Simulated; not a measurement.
The system is CuNiAu.

```
Au Cu Ni
1.0
     2.74582    0.00000    0.00000
    -1.37291    2.37795    0.00000
     0.00000    0.00000    6.34098
Au Cu Ni
1 1 1
Direct
  0.33333 0.66667 0.99786
  0.00000 0.00000 0.35092
  0.66667 0.33333 0.65122
```

The cell comes from a database or a generator and needn't be the stable form of this composition.

Below is the output of the program for this cell. Logs are shortened: lines on timing, memory, paths and dates and some standing lists are left out, and cuts for length are marked.

```text
Warning: RAYON_NUM_THREADS=4 ignored (pool sized by the plan → 4); use --threads N
The last accepted step is kept in <dir> (removed where the run ends without a failure and the disk answers)
LAPW: plane waves up to 9.071 Å⁻¹, error target 2.0e-3 eV per atom; small_component_spin mean_spin; Ni in spheres of 1.199 Å, 18 of its electrons in bands, Dirac shells []; Cu in spheres of 1.205 Å, 19 of its electrons in bands, Dirac shells []; Au in spheres of 1.263 Å, 43 of its electrons in bands, Dirac shells [] (how accurate: hamiltonian.pseudopotentials.lapw.basis_error, Limitations)
Engine: dft, aarch64-unknown-linux-gnu
Pseudopotentials: kind: all_electron
Pseudopotential: Au, LAPW, valence charge 43, lapw/all_electron/scalar/gaussian/Au, Koelling and Harmon's equation, gaussian nucleus
Pseudopotential: Cu, LAPW, valence charge 19, lapw/all_electron/scalar/gaussian/Cu, Koelling and Harmon's equation, gaussian nucleus
Pseudopotential: Ni, LAPW, valence charge 18, lapw/all_electron/scalar/gaussian/Ni, Koelling and Harmon's equation, gaussian nucleus
Functional definition: PBEsol
  exchange = pbesol_x
  correlation = pbesol_c
Crystal: 3 atoms, lattice volume = 41.403 Å³
Basis set: ecut = 313.5031550416724 eV, 487 PW (Γ), exchange–correlation at level 2
Bands: 49, of which v1, the nominal top of the filled ones, is band 40 counted from 1 (39 counted from 0)
Symmetry: 6 space group operations
Space group: P3m1 (ITA 156), of the structure as read, at distance tolerance 3.5e-5 Å
Magnetic group: BNS 156.49 (UNI 1279), of the structure as read, at distance tolerance 3.5e-5 Å
k-points: 58 of 484 (time reversal used)
Non-local potential: Au, projectors of the file, none
Non-local potential: Cu, projectors of the file, none
Non-local potential: Ni, projectors of the file, none
Initial density: superposition of atomic densities (chi_scale 0.1, normalization cell, long waves kept (reshape's long-wave potential 0.46 eV rms))
Starting moments: Σ|m| = 1.6 μB on 2 of 3 sites
Initial wavefunctions: plane waves of lowest kinetic energy (no species holds an atomic orbital)
Functional: x = pbesol(κ = 0.804, μ = 0.12345679012345678), c = pbesol(β = 0.046)
iter 1 solved again at ethr=1.86e-2 eV; its pass at ethr=1.00e-1 eV (dr2=1.49e1 eV) is discarded
[... 130 lines left out ...]
SCF 7 converged in 3 iterations: F = -603428.276707 eV  dr2 = 6.86e-10
relax step   7: F+E_penalty+E_count = -603428.27670659 eV  Δ(F+E_penalty+E_count) = +1.429e-6 eV  max|allowed force component| = 2.148e-4 eV/Å  Δτ_max = 0.0000 Å  P = +10.004 GPa  Ω = 37.758 Å³  stress off target by 6.91e-3 GPa  SCF on the basis re-selected at this cell (its energy is not comparable with the rows above)  (3 SCF iters)
basis re-selected at this cell: Δ(F+E_penalty+E_count) = +1.429e-6 eV, ΔP = -0.000 GPa vs the last step (what re-selecting the basis moved, after the strain that the cell walked since its last selection, with what the two solves' SCF thresholds leave and, on support functions, any second-order correction that the steps lacked; it is no measure of the basis error at this ecutwfc). This SCF's stress stands 6.91e-3 GPa from its target on what of the cell is left free (relax.cell.stress_tol is 5.00e-2 GPa) and its largest allowed force component is 2.15e-4 eV/Å (relax.f_tol is 2.00e-2 eV/Å): within both
SCF converged after 3 iterations
Magnetization: 0.0000 μB (40.0000 up, 40.0000 down)
Absolute magnetization: 0.0000 μB (∫|ρ↑−ρ↓|)
Spin contamination: 0.0000 ħ² per cell (⟨S²⟩ above its minimum at these occupations)
Per-site moments (μB) at R_I (Å): [(1.1091572105215164e-11, 1.2249660541722567), (-3.439026841078885e-12, 1.168081925880425), (3.0826896590951947e-11, 1.1626044609721053)]
Free energy (F): -603428.276707 eV
Harris-Foulkes:  -603428.276707 eV  (|F-HF|=1.16e-10)
Internal energy: -603428.264610 eV  (E = F + TS)
E sigma→0 (E₀):  -603428.270658 eV
Entropy (-TS):   -0.012096 eV (-4.032 meV/atom)
Fermi energy:    21.923769 eV
--- Per-component energies (eV) ---
  E_band       = -4472.550143
  E_kinetic    = 677082.044639
  E_xc         = -13272.149586
  E_electrostatic = -1267238.159664  (all electrons and nuclei)
  E_smearing   = -0.012096  (= −TS)
  E_closure    = 0.000000  (closes the sum)
  E_atoms      = -603412.660460  (free atoms, spherical and without spin; not in F)
  Σ components = -603428.276707   (vs F -603428.276707, Δ=0.00e0)
  Basis errors (estimates in eV, not in F): energy 6.7e-4 per atom: plane waves 6.3e-4 (3.4e-4 summed), levels above the bands 5.5e-110, relativity 5.7e-8, radial functions 3.4e-5, core shells 2.3e-6; eigenvalues (radial functions only) 1.6e-5; not estimated: angular momenta, meshes, grids; target (lapw.basis_error) 2.0e-3; muffin-tin radii Ni 1.163 Å, Cu 1.168 Å, Au 1.225 Å
--- Forces (eV/Å), atoms counted from 1 ---
  atom   1  Au    -0.00000000    -0.00000000    -0.00016171
  atom   2  Cu     0.00000000    -0.00000000     0.00021202
  atom   3  Ni    -0.00000000     0.00000000    -0.00005875
  max |Σ_I F_I| component: 8.45e-6 eV/Å
--- Stress (GPa, compression-positive) ---
       10.006913       0.000000      -0.000000
        0.000000      10.006913       0.000000
       -0.000000       0.000000       9.998061
  P = ⅓ Tr σ = 10.0040 GPa (100.040 kbar)
--- Relaxed structure (6 steps of the walk, 6 accepted, 1 SCFs on fresh bases) ---
  F+E_penalty+E_count = -603428.27670659 eV   max|allowed force component| = 2.148e-4 eV/Å   (the final SCF, on the basis selected at the relaxed cell)
  cell:  # Å, volume = 37.7582 Å³
    - [2.6651596809480997, -2.9851391584473457e-18, -1.8708510297798224e-17]
    - [-1.3325798404740499, 2.308095988843084, 9.354255148899112e-18]
    - [-4.320390533877258e-17, 4.1037330536184256e-33, 6.138110005719369]
  atoms:
    - { symbol: Au, position: [0.3333333333333334, 0.6666666666666669, 0.9984763997167059] }
    - { symbol: Cu, position: [-2.4394950625801547e-19, 4.3750664283671635e-34, 0.3499715063043398] }
    - { symbol: Ni, position: [0.6666666666666667, 0.3333333333333334, 0.6515520939789547] }
```

What input gives this log?

Relaxation of cell and atoms with PBEsol, collinear spin, ferromagnetic start. The files as run (others can give the same):

input.yaml
```yaml
crystal:
  lattice:
    - [2.7458229106, 0.0, 0.0]
    - [-1.3729114553, 2.3779523948, 0.0]
    - [0.0, 0.0, 6.3409791168]
  atoms:
    - { symbol: Au, position: [0.3333333333, 0.6666666667, 0.997856] }
    - { symbol: Cu, position: [0.0, 0.0, 0.350923], spin: 0.6 }
    - { symbol: Ni, position: [0.6666666667, 0.3333333333, 0.651221], spin: 1.0 }
kpoints:
  mp_grid: { grid: [11, 11, 4] }
scf:
  occupations: { method: fermi_dirac, width: 0.05 }
hamiltonian:
  xc: pbesol
  pseudopotentials: { kind: all_electron, lapw: { basis_error: 0.002 } }
magnetization:
  spin_polarized: true
output:
  forces: true
  stress: true
relax:
  f_tol: 0.02
  max_steps: 60
  cell: { p_target: 10 }
```

Potentials or basis: all-electron LAPW, scalar-relativistic.
Launch:
```console
$ dft run input.yaml --threads 4 --pin off --max-ram 12288MiB --backend cpu --events-out ev --progress --plain --runs-dir out
```

Caveat: the starting moments weren't kept.

Timing: the PBEsol cell relaxation behind this (3 atoms in its input) took 3.7 min on 4 threads of Arm Neoverse V2, with a peak memory of 0.8 GiB. The host was shared, so the time is rough. The program was a development build.
